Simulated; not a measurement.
# YSb (Fm-3m): convergence with k mesh

Aim: find how far k mesh must go before the results for YSb settle, at PBE0. This setting moves, with any that are tied to it; all else stays.

Everything below comes from runs of the program. Logs are shortened: lines on timing, memory, paths and dates and some standing lists are left out, and cuts for length are marked.

## 1. The crystal as given

The structure is cubic, space group Fm-3m (No. 225). The conventional cell has a = 6.190 Å, b = 6.190 Å, c = 6.190 Å, α = 90.00°, β = 90.00°, γ = 90.00°. Sb (site symmetry m-3m) is surrounded by 6 Y at 3.10 Å. Y (site symmetry m-3m) has 6 Sb at 3.10 Å as nearest neighbours.

## 2. With k mesh 2 × 2 × 2

File input.yaml:

```yaml
crystal:
  lattice:
    - [0.0, 3.095, 3.095]
    - [3.095, 0.0, 3.095]
    - [3.095, 3.095, 0.0]
  atoms:
    - { symbol: Sb, position: [0.0, 0.0, 0.0] }
    - { symbol: "Y", position: [0.5, 0.5, 0.5] }
hamiltonian:
  xc: pbe0
  pseudopotentials: { kind: paw }
kpoints:
  mp_grid: { grid: [2, 2, 2] }
scf:
  occupations: { method: fermi_dirac, width: 0.05 }
output:
  forces: true
  stress: true
  eigenvalues: true
```

Potentials or basis: built-in PAW.

Started as:

```console
dft run input.yaml --threads 2 --pin off --max-ram 5632MiB --backend cpu --events-out ev --progress --plain --runs-dir out
```

What it wrote:

```text
Warning: output.stress: scf.convergence.dr2_threshold = 1e-7 eV (the SCF's general default) is looser than the 2e-10 eV advised for a printed stress (1e-10 eV for each atom of the cell: 2). What an SCF threshold leaves in a stress goes as its square root, and in the free energy as the threshold itself, and one threshold admits the most on a small cell: of the crystals measured, under no hybrid functional and no lock of the moments, on runs that ended without the residual-converged pass, on stresses that held no estimate of that error, the worst erred by over 100 MPa in a component at 1e-7 eV an atom and by under 5 at 1e-10. Set scf.convergence.dr2_threshold to 2e-10 eV or tighter. The threshold is an SCF's pass mark: one that does not reach it within its budget of iterations ends unconverged, or closes short of it on a stop that the run arms, and scf.convergence.dr2_threshold's page says what that costs each kind of run
Warning: output.stress: scf.exx.energy_threshold = 1e-6 eV is looser than the 2e-8 eV advised for a stress under a hybrid functional (1e-8 eV for each atom of the cell: 2). Every SCF of the exchange loop can meet its threshold on dr2 while the loop round them stops early: no threshold on dr2 bounds what that leaves in the stress. Set scf.exx.energy_threshold to 2e-8 eV or tighter. The threshold is the loop's pass mark: a loop that does not reach it within its budget of cycles ends unconverged, and scf.exx.energy_threshold's page has the law
Warning: RAYON_NUM_THREADS=2 ignored (pool sized by the plan → 2); use --threads N
Engine: dft, x86_64-unknown-linux-gnu
Pseudopotentials: kind: paw
Pseudopotential: Sb, paw, valence charge 15, recommended cutoff 420 eV (normal), Sb.paw
Pseudopotential: Y, paw, valence charge 11, recommended cutoff 420 eV (normal), Y.paw
Functional definition: PBE0
  parameter a = 0.25
  parameter kappa = 0.804
  parameter beta = 0.06672455060314922
  exchange = (1 - a)*pbe_x(kappa = kappa, mu = beta*pi^2/3) + a*exact_x
  correlation = pbe_c(beta = beta)
Crystal: 2 atoms, lattice volume = 59.294 Å³
Basis set: ecut = 420 eV, 1139 PW (Γ), exchange–correlation on 60×60×60 points (8 copies of the dense FFT grid, shifted against one another)
Bands: 17, of which v1, the nominal top of the filled ones, is band 13 counted from 1 (12 counted from 0)
Symmetry: 48 space group operations
Space group: Fm-3m (ITA 225), of the structure as read, at distance tolerance 3.9e-5 Å
k-points: 3 of 8
Non-local potential: Sb, projectors of the file, l = 0: 2, l = 1: 2, l = 2: 2, l = 3: 2
Non-local potential: Y, projectors of the file, l = 0: 3, l = 1: 2, l = 2: 2, l = 3: 1
PAW form: soft (Blöchl's): semilocal exchange-correlation on the pseudo side does not see the compensation charge
PAW frozen core: Sb, regenerated for the run's functional, and the local potential with it (the file was generated under x = pbe(κ = 0.804, μ = 0.2195149727645171), c = pbe(β = 0.06672455060314922))
PAW frozen core: Y, regenerated for the run's functional, and the local potential with it (the file was generated under x = pbe(κ = 0.804, μ = 0.2195149727645171), c = pbe(β = 0.06672455060314922))
PAW one-centre angular grid: Sb, 590 points (default); XC on 64 Gauss nodes
PAW one-centre angular grid: Y, 590 points (default); XC on 64 Gauss nodes
Initial density: superposition of atomic densities (neutral atoms: chi_scale 0, normalization atom), corrected by the library's trained network
Initial wavefunctions: pseudopotential atomic-orbital guess
Functional: x = pbe(κ = 0.804, μ = 0.2195149727645171), c = pbe(β = 0.06672455060314922), warm-up for x = 0.75 pbe(κ = 0.804, μ = 0.2195149727645171) + 0.25 exact, c = pbe(β = 0.06672455060314922)
SCF iter   1: F=—  HF=-10334.605362 eV  |F-HF|=—  |Δ(HF+E_count)|=         —  Δρ=5.72e-3  dr2=3.01e-2  ethr=1.77e-3  ⟨swp⟩=5.7  Hψ=199  notcnv=0
preconditioner: auto → none  [insulator: Δε(μ)=1.140 eV  Ē_g=6.211 eV  σ=0.050 eV  W_gap=1.00  n_scr=14 (ndim 8)  ℏωp=13.6 eV  f_vac=0.000  D(μ)=0.00/eV (n_scr^D=0)]
iter 2 solved again at ethr=1.08e-5 eV; its pass at ethr=1.16e-4 eV (dr2=2.82e-3 eV) is discarded
SCF iter   2: F=—  HF=-10334.598821 eV  |F-HF|=—  |Δ(HF+E_count)|=   6.54e-3  Δρ=2.56e-3  dr2=2.77e-3  ethr=1.08e-5  ⟨swp⟩=2.0  Hψ=217  notcnv=0
[... 19 lines left out ...]
SCF 2 stopped early in 6 iterations: F = -10340.503906 eV  dr2 = 6.05e-7
hybrid outer 1: dexx = +8.185e-3 eV, tail = 2.59e-5 eV
Frozen-core exchange: fock
SCF iter   1: F=—  HF=-10340.503875 eV  |F-HF|=—  |Δ(HF+E_count)|=         —  Δρ=4.96e-5  dr2=1.11e-6  ethr=4.98e-7  ⟨swp⟩=4.0  Hψ=125  notcnv=0
preconditioner: auto → none  [insulator: Δε(μ)=1.750 eV  Ē_g=8.135 eV  σ=0.050 eV  W_gap=1.00  n_scr=14 (ndim 8)  ℏωp=13.6 eV  f_vac=0.000  D(μ)=0.00/eV (n_scr^D=0)]
SCF iter   2: F=—  HF=-10340.503875 eV  |F-HF|=—  |Δ(HF+E_count)|=   3.13e-7  Δρ=2.32e-5  dr2=1.64e-7  ethr=3.72e-9  ⟨swp⟩=3.0  Hψ=110  notcnv=0
SCF iter   3: F=—  HF=-10340.503875 eV  |F-HF|=—  |Δ(HF+E_count)|=   2.95e-7  Δρ=5.62e-6  dr2=2.58e-8  ethr=4.81e-10  ⟨swp⟩=4.0  Hψ=123  notcnv=0
SCF iter   4: F=-10340.503875 eV  HF=-10340.503875 eV  |F-HF|=2.03e-9  |Δ(HF+E_count)|=   9.22e-9  Δρ=1.38e-6  dr2=2.90e-9  ethr=8.99e-11  ⟨swp⟩=4.0  Hψ=133  notcnv=0
SCF 3 converged in 4 iterations: F = -10340.503875 eV  dr2 = 2.90e-9
  Residual-converged pass: ⟨swp⟩=2.7  Hψ=90  notcnv=0  max |occ|·‖R‖ = 2.1e-6 eV (tolerance 2.4e-6 eV)  dr2=2.92e-9  dr2_onsite=4.49e-11  max |Δocc| = 2.3e-15
hybrid outer 2: dexx = +4.697e-7 eV, tail = 1.24e-8 eV, Δε = 1.41e-3 eV (about 4.26e-5 eV left of the loop's levels)
hybrid SCF converged: 2 outer / 10 inner (+7 warm-up), last move |dexx| = 4.70e-7 eV, tail = 1.24e-8 eV
Stability not checked: this state was not tested for a lower state beside it, because the functional holds exact exchange (a hybrid, or Hartree-Fock), whose exchange loop this test does not read (fock_operator; see scf.lower_state_search)
Free energy (F): -10340.503875 eV
Frozen-core exchange: fock
Harris-Foulkes:  -10340.503875 eV  (|F-HF|=2.03e-9)
Internal energy: -10340.503875 eV  (E = F + TS)
E sigma→0 (E₀):  -10340.503875 eV
Entropy (-TS):   -0.000000 eV (-0.000 meV/atom)
Fermi energy:    10.058401 eV
--- Per-component energies (eV) ---
  E_band       = -333.030387
  E_kinetic    = 512.266166
  E_local      = -2209.926941  (includes V_loc(G=0)·N_el)
  E_nonlocal   = 412.518205
  E_hartree    = 929.514862
  E_xc         = -240.586354
  E_vxc        = -228.529390  (∫ρ·V_xc dr)
  E_exx        = -78.193188  (= α·E_x^exact, valence–valence)
  E_paw        = -7402.333125  (= ΣΔE_a)
  E_vpaw       = -522.002163  (= ΣTr[D̂ρ^β])
  E_aug_tail   = 0.000002  (compensation charges beyond the density's cutoff)
  E_ewald      = -2263.435992
  E_core_change = -0.327509  (= ΣΔE_core)
  E_smearing   = -0.000000  (= −TS)
  E_closure    = -0.000000  (closes the sum)
  Σ components = -10340.503875   (vs F -10340.503875, Δ=-1.82e-12)
--- Forces (eV/Å), atoms counted from 1 ---
  atom   1  Sb    -0.00000000     0.00000000     0.00000000
  atom   2  Y      0.00000000     0.00000000     0.00000000
  max |Σ_I F_I| component: 6.03e-24 eV/Å
--- Stress (GPa, compression-positive) ---
       -1.345394       0.000000       0.000000
        0.000000      -1.345394      -0.000000
        0.000000       0.000000      -1.345394
  P = ⅓ Tr σ = -1.3454 GPa (-13.454 kbar)
--- Band table (eV) ---
  k-point 0: bands = ["-36.4982", "-21.2027", "-21.2027", "-21.1707", "-21.1707", "-21.1707", "-15.1207", "-15.1207", "-15.1207", "-1.7236", "10.9337", "10.9337", "10.9337", "11.8713", "11.8713", "11.8713", "12.4956"]
  k-point 1: bands = ["-36.4959", "-21.2066", "-21.2066", "-21.1663", "-21.1658", "-21.1658", "-15.2645", "-15.1100", "-15.1100", "-0.0422", "4.6748", "7.4424", "7.4424", "13.9527", "13.9986", "13.9986", "14.1906"]
  k-point 2: bands = ["-36.4928", "-21.1985", "-21.1963", "-21.1710", "-21.1613", "-21.1613", "-15.2515", "-15.1657", "-15.1657", "-0.3577", "5.9781", "8.3930", "8.3930", "9.1831", "13.4619", "13.7438", "14.7722"]
```

Wall time 4.3 s (2 threads of AMD EPYC 7R43 (Zen 3), shared host); peak memory 0.48 GiB.

What came out:

```
Free energy : -10340.5039 eV
Pressure    : -1.3 GPa
```

## 3. With k mesh 3 × 3 × 3

Edit input.yaml of step 2 so:

```diff
@@ -12,3 +12,3 @@
 kpoints:
-  mp_grid: { grid: [2, 2, 2] }
+  mp_grid: { grid: [3, 3, 3] }
 scf:
```

Potentials or basis: built-in PAW.

Started as:

```console
dft run input.yaml --threads 2 --pin off --max-ram 5632MiB --backend cpu --events-out ev --progress --plain --runs-dir out
```

Wall time 8.4 s (2 threads of AMD EPYC 7R43 (Zen 3), shared host); peak memory 0.6 GiB.

Results:

```
Free energy            : -10341.2820 eV
Pressure               : -0.2 GPa
Band gap on the k mesh : none (metal or under the smearing width)
```

## 4. With k mesh 4 × 4 × 4

Edit input.yaml of step 3 so:

```diff
@@ -12,3 +12,3 @@
 kpoints:
-  mp_grid: { grid: [3, 3, 3] }
+  mp_grid: { grid: [4, 4, 4] }
 scf:
```

Started as:

```console
dft run input.yaml --threads 2 --pin off --max-ram 5632MiB --backend cpu --events-out ev --progress --plain --runs-dir out
```

Run time: 15 s. Hardware: 2 threads of AMD EPYC 7R43 (Zen 3), shared host; peak memory 0.85 GiB.

Results:

- Free energy: -10341.5041 eV
- Pressure: -0.1 GPa

## 5. With k mesh 6 × 6 × 6

Edit input.yaml of step 4 so:

```diff
@@ -12,3 +12,3 @@
 kpoints:
-  mp_grid: { grid: [4, 4, 4] }
+  mp_grid: { grid: [6, 6, 6] }
 scf:
```

Started as:

```console
dft run input.yaml --threads 2 --pin off --max-ram 5632MiB --backend cpu --events-out ev --progress --plain --runs-dir out
```

It took 50 s on 2 threads of AMD EPYC 7R43 (Zen 3), shared host; peak memory 2 GiB.

What came out:

| Quantity | Value |
| --- | --- |
| Free energy | -10341.5376 eV |
| Pressure | 0.1 GPa |
| Band gap on the k mesh | none (metal or under the smearing width) |

## 6. With k mesh 7 × 7 × 7

Edit input.yaml of step 5 so:

```diff
@@ -12,3 +12,3 @@
 kpoints:
-  mp_grid: { grid: [6, 6, 6] }
+  mp_grid: { grid: [7, 7, 7] }
 scf:
```

Potentials or basis: built-in PAW.

Started as:

```console
dft run input.yaml --threads 2 --pin off --max-ram 5632MiB --backend cpu --events-out ev --progress --plain --runs-dir out
```

Run time: 76 s. Hardware: 2 threads of AMD EPYC 7R43 (Zen 3), shared host; peak memory 2.6 GiB.

It converged, with:

| Item | Value |
| --- | --- |
| Free energy | -10341.5377 eV |
| Pressure | 0.1 GPa |
| Band gap on the k mesh | none (metal or under the smearing width) |

## 7. With k mesh 8 × 8 × 8

Edit input.yaml of step 6 so:

```diff
@@ -12,3 +12,3 @@
 kpoints:
-  mp_grid: { grid: [7, 7, 7] }
+  mp_grid: { grid: [8, 8, 8] }
 scf:
```

Started as:

```console
dft run input.yaml --threads 2 --pin off --max-ram 5632MiB --backend cpu --events-out ev --progress --plain --runs-dir out
```

Run time: 1.8 min. Hardware: 2 threads of AMD EPYC 7R43 (Zen 3), shared host; peak memory 4.2 GiB.

The run converged. Its results:

* Free energy: -10341.5385 eV
* Pressure: 0.1 GPa
* Band gap on the k mesh: none (metal or under the smearing width)

## 8. With k mesh 10 × 10 × 10

Edit input.yaml of step 7 so:

```diff
@@ -12,3 +12,3 @@
 kpoints:
-  mp_grid: { grid: [8, 8, 8] }
+  mp_grid: { grid: [10, 10, 10] }
 scf:
```

Started as:

```console
dft run input.yaml --threads 2 --pin off --max-ram 5632MiB --backend cpu --events-out ev --progress --plain --runs-dir out
```

It took 4.7 min on 2 threads of AMD EPYC 7R43 (Zen 3), shared host; peak memory 4 GiB.

The run converged. Its results:

```yaml
Free_energy: -10341.5374 eV
Pressure: 0.1 GPa
Band_gap_on_the_k_mesh: none (metal or under the smearing width)
```

## 9. With k mesh 12 × 12 × 12

Edit input.yaml of step 8 so:

```diff
@@ -12,3 +12,3 @@
 kpoints:
-  mp_grid: { grid: [10, 10, 10] }
+  mp_grid: { grid: [12, 12, 12] }
 scf:
```

Potentials or basis: built-in PAW.

Started as:

```console
dft run input.yaml --threads 2 --pin off --max-ram 5632MiB --backend cpu --events-out ev --progress --plain --runs-dir out
```

Wall time 12 min (2 threads of AMD EPYC 7R43 (Zen 3), shared host).

The run was cut off at its time limit.

## 10. The series at a glance

| k mesh | energy less the tightest run, at zero smearing (meV/atom) | pressure (GPa) | SCF cycles | CPU time (s) | peak memory (GiB) |
| --- | --- | --- | --- | --- | --- |
| 2 × 2 × 2 | 516.63 | -1.35 | 17 | 7.7 | 0.48 |
| 3 × 3 × 3 | 131.40 | -0.17 | 24 | 15 | 0.6 |
| 4 × 4 × 4 | 16.51 | -0.13 | 15 | 27 | 0.85 |
| 6 × 6 × 6 | -0.23 | 0.05 | 22 | 95 | 2 |
| 7 × 7 × 7 | 0.03 | 0.09 | 23 | 140 | 2.6 |
| 8 × 8 × 8 | -0.67 | 0.12 | 25 | 200 | 4.2 |
| 10 × 10 × 10 | 0.00 | 0.14 | 33 | 530 | 4 |
| 12 × 12 × 12 | timed out after 690 s | - | - | - | - |

Against the tightest run, the energy stays within 1 meV/atom from 6 × 6 × 6 on; the pressure stays within 0.1 GPa from 6 × 6 × 6 on. Meshes of other sizes hit other points, so gaps and Fermi surfaces needn't settle smoothly. The tightest run that finished is the yardstick and may itself not be fully converged.

Caveats: the PAW data sets come from PBE, with cores solved anew for the run's functional, which leaves a small shift of forces and pressure; the thresholds are loose for stress.
